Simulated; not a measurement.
# CsHgF3: a relaxation

Aim: relax the cell and atoms of CsHgF3.

Computed with an electronic-structure code (DFT PBEsol, scalar-relativistic, plane waves, PAW, unless a step's input says otherwise).

## 1. The starting structure

It takes space group Pm-3m (No. 221, cubic). Conventional cell: a = 4.570 Å, b = 4.570 Å, c = 4.570 Å, α = 90.00°, β = 90.00°, γ = 90.00°. Cs (site symmetry m-3m) has 12 F at 3.23 Å as nearest neighbours. Around Hg (site symmetry m-3m) lie 6 F at 2.29 Å. Around F (site symmetry 4/mmm) lie 2 Hg at 2.29 Å and 4 Cs at 3.23 Å.

As a file:

```cif
data_structure
_symmetry_space_group_name_H-M 'P 1'
_symmetry_Int_Tables_number 1
_cell_length_a 4.5700
_cell_length_b 4.5700
_cell_length_c 4.5700
_cell_angle_alpha 90.000
_cell_angle_beta 90.000
_cell_angle_gamma 90.000
_cell_volume 95.44
loop_
_atom_site_label
_atom_site_type_symbol
_atom_site_fract_x
_atom_site_fract_y
_atom_site_fract_z
_atom_site_occupancy
Cs1 Cs 0.00000 0.00000 0.00000 1
Hg1 Hg 0.50000 0.50000 0.50000 1
F1 F 0.00000 0.50000 0.50000 1
F2 F 0.50000 0.00000 0.50000 1
F3 F 0.50000 0.50000 0.00000 1
```

The structure comes from the Crystallography Open Database.

## 2. A first look at the start

input.yaml reads:

```yaml
crystal:
  lattice:
    - [4.57, 0.0, 0.0]
    - [0.0, 4.57, 0.0]
    - [0.0, 0.0, 4.57]
  atoms:
    - { symbol: Cs, position: [0.0, 0.0, 0.0] }
    - { symbol: Hg, position: [0.5, 0.5, 0.5] }
    - { symbol: F, position: [0.0, 0.5, 0.5] }
    - { symbol: F, position: [0.5, 0.0, 0.5] }
    - { symbol: F, position: [0.5, 0.5, 0.0] }
basis:
  ecutwfc: 420
kpoints:
  mp_grid: { grid: [4, 4, 4] }
hamiltonian:
  xc: pbesol
scf:
  occupations: { method: gaussian, width: 0.1 }
output:
  forces: true
  stress: true
  eigenvalues: true
```

The run is started by

```bash
> dft run input.yaml --threads 4 --pin off --max-ram 9216MiB --backend cpu --events-out ev --progress --plain --runs-dir out
```

Standard output (excerpt; [...] marks lines left out):

```text
[...]
SCF converged after 6 iterations
Free energy (F): -21656.711953 eV
[...]
E sigma→0 (E₀):  -21656.711951 eV
Entropy (-TS):   -0.000005 eV (-0.001 meV/atom)
Fermi energy:    5.897926 eV
[...]
--- Forces (eV/Å), atoms counted from 1 ---
  atom   1  Cs    -0.00000000    -0.00000000    -0.00000000
  atom   2  Hg     0.00000000     0.00000000    -0.00000000
  atom   3  F      0.00000000    -0.00000000    -0.00000000
  atom   4  F      0.00000000    -0.00000000    -0.00000000
  atom   5  F      0.00000000     0.00000000     0.00000000
[...]
--- Stress (GPa, compression-positive) ---
        0.049217       0.000000       0.000000
        0.000000       0.049217       0.000000
        0.000000       0.000000       0.049217
  P = ⅓ Tr σ = 0.0492 GPa (0.492 kbar)
--- Band table (eV; the first three rows and the last of 10) ---
[...]
```

It took 0.3 s on 4 threads of AMD EPYC 9R45 (Zen 5), shared host; peak memory 0.45 GiB.

The probe gives pressure 0.0 GPa, largest force 0.00 eV/Å, gap on this mesh 0.53 eV. By this gap the next run takes a mesh of 8×8×8 and a smearing of 0.02 eV.

## 3. Full relaxation

Edit input.yaml of step 2 so:

```diff
@@ -14,3 +14,3 @@
 kpoints:
-  mp_grid: { grid: [4, 4, 4] }
+  mp_grid: { grid: [8, 8, 8] }
 hamiltonian:
@@ -18,3 +18,3 @@
 scf:
-  occupations: { method: gaussian, width: 0.1 }
+  occupations: { method: gaussian, width: 0.02 }
 output:
@@ -23 +23,6 @@
   eigenvalues: true
+relax:
+  adjacent_minimum: "off"
+  f_tol: 0.005
+  max_steps: 80
+  cell: { stress_tol: 0.05 }
```

The run is started by

```bash
> dft run input.yaml --threads 4 --pin off --max-ram 9216MiB --backend cpu --events-out ev --progress --plain --runs-dir out
```

Standard output (excerpt; [...] marks lines left out):

```text
Warning: RAYON_NUM_THREADS=4 ignored (pool sized by the plan → 4); use --threads N
[...]
Pseudopotentials: kind: paw
Pseudopotential: Cs, paw, valence charge 9, recommended cutoff 420 eV (normal), Cs.paw
Pseudopotential: Hg, paw, valence charge 20, recommended cutoff 420 eV (normal), Hg.paw
Pseudopotential: F, paw, valence charge 7, recommended cutoff 420 eV (normal), F.paw
Functional definition: PBEsol
[...]
Crystal: 5 atoms, lattice volume = 95.444 Å³
Basis set: ecut = 420 eV, 1863 PW (Γ), exchange–correlation on 64×64×64 points (8 copies of the dense FFT grid, shifted against one another)
Bands: 30, of which v1, the nominal top of the filled ones, is band 25 counted from 1 (24 counted from 0)
Symmetry: 48 space group operations
Space group: Pm-3m (ITA 221), of the structure as read, at distance tolerance 4.6e-5 Å
k-points: 35 of 512
[...]
  atom   5  F     -0.00000000     0.00000000     0.00000000
[...]
--- Stress (GPa, compression-positive) ---
        0.049530       0.000000       0.000000
       -0.000000       0.049530       0.000000
        0.000000       0.000000       0.049530
  P = ⅓ Tr σ = 0.0495 GPa (0.495 kbar)
--- Band table (eV; the first three rows and the last of 35) ---
[...]
--- Relaxed structure (1 steps of the walk, 1 accepted, 1 SCFs on fresh bases) ---
  F+E_penalty+E_count = -21656.71219309 eV   max|allowed force component| = 1.421e-28 eV/Å   (the final SCF, on the basis selected at the relaxed cell)
  cell:  # Å, volume = 95.4440 Å³
    - [4.57, 0.0, 0.0]
    - [0.0, 4.57, 0.0]
    - [0.0, 0.0, 4.57]
  atoms:
    - { symbol: Cs, position: [0.0, 0.0, 0.0] }
    - { symbol: Hg, position: [0.49999999999999994, 0.49999999999999994, 0.49999999999999994] }
    - { symbol: F, position: [0.0, 0.49999999999999994, 0.49999999999999994] }
    - { symbol: F, position: [0.49999999999999994, 0.0, 0.49999999999999994] }
    - { symbol: F, position: [0.49999999999999994, 0.49999999999999994, 0.0] }
```

Run time: 1.1 s. Hardware: 4 threads of AMD EPYC 9R45 (Zen 5), shared host; peak memory 0.53 GiB.

Relaxation path:

| step | energy from step 1 (eV/cell) | largest force component (eV/Å) | pressure (GPa) | volume (Å³) |
| --- | --- | --- | --- | --- |
| 1 | 0.0000 | 0.0000 | 0.05 | 95.44 |
| 2 | 0.0000 | 0.0000 | 0.05 | 95.44 |

Step 1 is the start. Step 2 repeats the geometry before it on a plane-wave basis chosen anew for that cell, so its energy need not be comparable with the rows above.

|  | before | after | change |
| --- | --- | --- | --- |
| a (Å) | 4.570 | 4.570 | 0.0 % |
| b (Å) | 4.570 | 4.570 | 0.0 % |
| c (Å) | 4.570 | 4.570 | 0.0 % |
| volume (Å³/atom) | 19.09 | 19.09 | 0.0 % |
| shortest distance (Å) | 2.285 | 2.285 | 0.0 % |
| space group (0.01 Å) | Pm-3m | Pm-3m | same |

The run keeps the 48 symmetry operations of the start, so it could not have lowered the symmetry.

## 4. A further run, with the input changed

Edit input.yaml of step 3 so:

```diff
@@ -19,10 +19,8 @@
   occupations: { method: gaussian, width: 0.02 }
+  max_iter: 50
 output:
   forces: true
+  eigenvalues: true
   stress: true
-  eigenvalues: true
-relax:
-  adjacent_minimum: "off"
-  f_tol: 0.005
-  max_steps: 80
-  cell: { stress_tol: 0.05 }
+magnetization:
+  spin_polarized: [1, 2]
```

The run is started by

```bash
> dft run input.yaml --threads 4 --pin off --max-ram 9216MiB --backend cpu --events-out ev --progress --plain --runs-dir out
```

Standard output:

```text
Error: YAML parse error: error: line 26 column 19: expected string scalar
  --> <input>:26:19
   |
24 |   stress: true
25 | magnetization:
26 |   spin_polarized: [1, 2]
   |                   ^ expected string scalar
```

Wall time 0.02 s (4 threads of AMD EPYC 9R45 (Zen 5), shared host); peak memory 0.032 GiB.

## 5. Reading the log

The run ended at the input check. The line that matters: «line 26 column 19: expected string scalar»

Look at the input: magnetization.spin_polarized is [1, 2]. The key wants another kind of value (number, word, list or true/false) than the one typed.

The cure: delete magnetization.spin_polarized (the default then holds).

## 6. Results

```
                                                               quantity                                                                      value
                                                           relaxed cell  a = 4.570 Å, b = 4.570 Å, c = 4.570 Å, α = 90.00°, β = 90.00°, γ = 90.00°
                                                   space group (0.01 Å)                                                            Pm-3m (No. 221)
                                                                 volume                                                              19.09 Å³/atom
formation energy (elements from runs with the same settings, not shown)                                                              -2.00 eV/atom
                                                        gap on the mesh                                                                    0.53 eV
                step 4, run with spin_polarized [1, 2] (against step 3)                                                                    refused
```

**Reading.** The volume hardly moved (+0.0 %). Spin-orbit coupling is left out, which matters for the bands of Hg.

The gaps are Kohn-Sham values of a semilocal functional, not quasiparticle or optical gaps. Such gaps usually fall short of the measured ones; spin-orbit coupling, left out here, narrows gaps with Hg, so the two errors partly cancel.
